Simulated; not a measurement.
# EuZn₂P₂, explained

**What was measured.** “Dipolar Magnetic Interactions and A-type Antiferromagnetic Order in the Zintl Phase Insulator EuZn2P2”, 2022, arxiv:2203.12739 reports, for a bulk crystal of EuZn2P2 at 213 K: lattice constant a 4.08497 ± 0.00018 Å.

From “Carrier-induced transition from antiferromagnetic insulator to ferromagnetic metal in the layered phosphide EuZn2P2”, 2024, arxiv:2406.05819, for a powder of EuZn2P2 at 300 K: lattice constant c 7.00784 ± 0.00005 Å.

Level of theory: DFT, PBE+U (U_eff = 6 eV on Eu 4f), scalar-relativistic, collinear spin; plane waves to 420 eV with PAW datasets, 8×8×4 k-mesh, Gaussian smearing of 0.05 eV; PAW files: the program's generated set soft_2.

The chain of runs began from a structure of the Materials Project database, expanded in volume; all values here are this work's own. Such entries can be computed or ordered models and not known phases.

The relaxed structure (symmetry read at 0.01 Å). It takes space group P-3m1 (No. 164, trigonal). The conventional cell has a = 4.096 Å, b = 4.096 Å, c = 7.008 Å, α = 90.00°, β = 90.00°, γ = 120.00°. Eu (site symmetry -3m) is surrounded by 6 P at 3.03 Å. P (site symmetry 3m) is surrounded by 4 Zn at 2.46 to 2.53 Å. Zn (site symmetry 3m) is surrounded by 4 P at 2.46 to 2.53 Å. (Neighbours are counted to 15 % beyond the shortest distance.)

Question: Should it be a metal or an insulator?

Answer: Formal charges Eu²⁺, P³⁻, Zn²⁺ leave Eu²⁺ with an open 4f⁷ shell. A part-filled shell gives a gap only if something splits it: here on each such atom exchange fills one spin channel and leaves the other empty, so the half-filled shell acts almost as a closed one, and the gap is 0.30 eV.

Question: What moment should the f shell carry?

Answer: Hund's first rule gives Eu²⁺ with 7 f electrons 7 unpaired spins, a spin moment of 7 μB; the run has 6.87 μB on Eu (atomic spheres) and 6.99 f electrons on orthogonalised orbitals. The moment is close to the ion's, so in this run the shell is localised and nearly fully polarised.

Question: How ionic is it?

Answer: Bader charges against formal ones: Eu +1.29 (+2), P −1.21 (−3), Zn +0.56 (+2). The cations give up 40 % of the formal charge; Bader charges stay under formal ones because the anions' density reaches into the cations' basins, the more so the higher the formal charge and the softer the anion.

Question: How stiff is it, in energy terms?

Answer: B0·V0 = 64.6 GPa × 20.36 Å³ = 8.21 eV/atom sets the scale: near the minimum ΔE ≈ ½ B0 V0 x², with x = V/V0 − 1, and a pressure of 0.6 GPa squeezes the volume by about 1 %. At the ends of the curve: x = −5.5 % predicts 12.3 meV/atom and the run gives 13.6; x = +10.0 % predicts 41.3 meV/atom and the run gives 34.8. The curve is steeper than the parabola on the compressed side and flatter on the expanded side: the bulk modulus rises with pressure.

Question: Which Debye temperature follows from the elastic moduli?

Answer: K = 65 GPa and G = 44 GPa (Hill). With a density of 5.621 g/cm³ (mean mass 68.9 u, 20.36 Å³/atom), K = 64.8 and G = 43.9 GPa from the unrounded constants, v_l = √((K + 4G/3)/ρ) = 4690 m/s and v_t = √(G/ρ) = 2800 m/s. The mean [(1/v_l³ + 2/v_t³)/3]^(−1/3) is 3090 m/s, and θ_D = (ħ/k_B)(6π²/V)^(1/3) v_m ≈ 340 K, with V the volume an atom.

All results together:

```
Volume                                       : 20.36 Å³/atom
Band gap                                     : 0.30 eV
Smallest direct gap                          : 0.58 eV (over both spins)
Magnetic state                               : ferromagnetic (the only order tried)
Site spin moments                            : Eu 6.87 μB
Spin moment of the cell                      : 7.00 μB
Bader charges                                : Eu 1.29; P -1.21; Zn 0.56 e
f electrons (orthogonalised atomic orbitals) : Eu 6.99
Bulk modulus (Birch–Murnaghan)               : 65 GPa
Pressure derivative B0′                      : 4.3
Shear modulus (Hill)                         : 44 GPa
Young's modulus                              : 108 GPa
Poisson's ratio                              : 0.22
Elastically stable                           : yes
```

**Against experiment.** Measured lattice constant a of EuZn2P2: 4.08497 Å (213 K; “Dipolar Magnetic Interactions and A-type Antiferromagnetic Order in the Zintl Phase Insulator EuZn2P2”, 2022, arxiv:2203.12739). This calculation gives 4.096 Å (+0.3 %). 2 values of this kind are on record (4.08497 to 4.08685 Å); this one was drawn at random, those with a stated uncertainty first. A measured lattice constant c of EuZn2P2 is 7.00784 Å (300 K; powder; “Carrier-induced transition from antiferromagnetic insulator to ferromagnetic metal in the layered phosphide EuZn2P2”, 2024, arxiv:2406.05819); the calculated 7.008 Å misses it by 0.0 %. 2 values of this kind are on record (7.0019 to 7.00784 Å); this one was drawn at random, those with a stated uncertainty first. The calculation is for a static lattice, without zero-point motion or thermal expansion.

Scalar-relativistic only: spin–orbit splittings of the heavy atoms' levels are missing. Site moments are of spin, integrated over atomic spheres. Only parallel moments were tried, so the real magnetic order may be another.

Run times: 9 of the runs behind this (inputs of 5 atoms) took 15 s to 2.8 min of wall time each (median 18 s), on 4 threads of Arm Neoverse V2. For example: PBE+U fixed-volume relaxation (7 runs), 15 to 19 s each; PBE+U elastic-constant run, 2.8 min. Launch command: `dft run input.yaml --threads 4 --pin off --max-ram 7168MiB --backend cpu --events-out ev --progress --plain --runs-dir out`. Each time covers all that its run computed. The hosts were shared with other jobs. The program was a development build.
